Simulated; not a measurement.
# Telling polymorphs of Na2TiF6 apart by 47Ti

All values are calculated (DFT, r2SCAN, plane waves and PAW, scalar-relativistic, 500 eV cutoff), not measured. Q(47Ti) = 302.0 mb, I = 5/2. The cells come from the Materials Project (computed, not necessarily observed phases), with the atoms as given. Forces reach 0.2 eV/Å in them. Spin–orbit coupling is left out.

Task: A calculated 47Ti parameter set reads: |C_Q| = 2.25 MHz, η = 0.00 (share 33 %); |C_Q| = 3.27 MHz, η = 0.00 (share 67 %). Which structure does it belong to?
A.
Na2TiF6
Space group P321 (No. 150); a = 9.1337, c = 5.0310 Å, γ = 120.00°.

```csv
site,Wyckoff,site symmetry,x,y,z
Na1,3e,.2.,0.6283,0.0000,0.0000
Na3,3f,.2.,0.2924,0.0000,0.5000
Ti7,2d,3..,0.6667,0.3333,0.5032
Ti9,1a,32.,0.0000,0.0000,0.0000
F10,6g,1,0.4718,0.2483,0.2907
F11,6g,1,0.1945,0.1110,0.7872
F12,6g,1,0.4521,0.5917,0.2840
```
B.
Na2TiF6
Space group P-3m1 (No. 164); a = 9.4269, c = 4.5479 Å, γ = 120.00°.

| site | Wyckoff | site symmetry | x | y | z |
| --- | --- | --- | --- | --- | --- |
| Na | 6g | .2. | 0.3423 | 0.3423 | 0.0000 |
| Ti7 | 2d | 3m. | 0.6667 | 0.3333 | 0.4970 |
| Ti9 | 1a | -3m. | 0.0000 | 0.0000 | 0.0000 |
| F10 | 6i | .m. | 0.5716 | 0.4284 | 0.7325 |
| F16 | 6i | .m. | 0.7614 | 0.2386 | 0.2628 |
| F19 | 6i | .m. | 0.0971 | 0.9029 | 0.2215 |

Result: A. Na2TiF6 in P321 gives |C_Q| = 2.25 MHz, η = 0.00 (share 33 %); |C_Q| = 3.27 MHz, η = 0.00 (share 67 %); there Ti has 6 F at 1.88 Å. Na2TiF6 in P-3m1 gives |C_Q| = 3.94 MHz, η = 0.00 (share 67 %); |C_Q| = 21.6 MHz, η = 0.00 (share 33 %); there Ti has 6 F at 1.88–1.89 Å or 6 F at 1.88 Å.

Of two timed runs behind this (inputs of 27 atoms), the shorter needed 48 s of wall time and the longer 3 min, on one thread of AMD EPYC 9R45 (Zen 5) or Arm Neoverse V1. Launch command: `dft run input.yaml --threads 1 --pin off --max-ram 2560MiB --backend cpu --events-out ev --progress --plain --runs-dir out`. The hosts were shared, and the program was a development build.
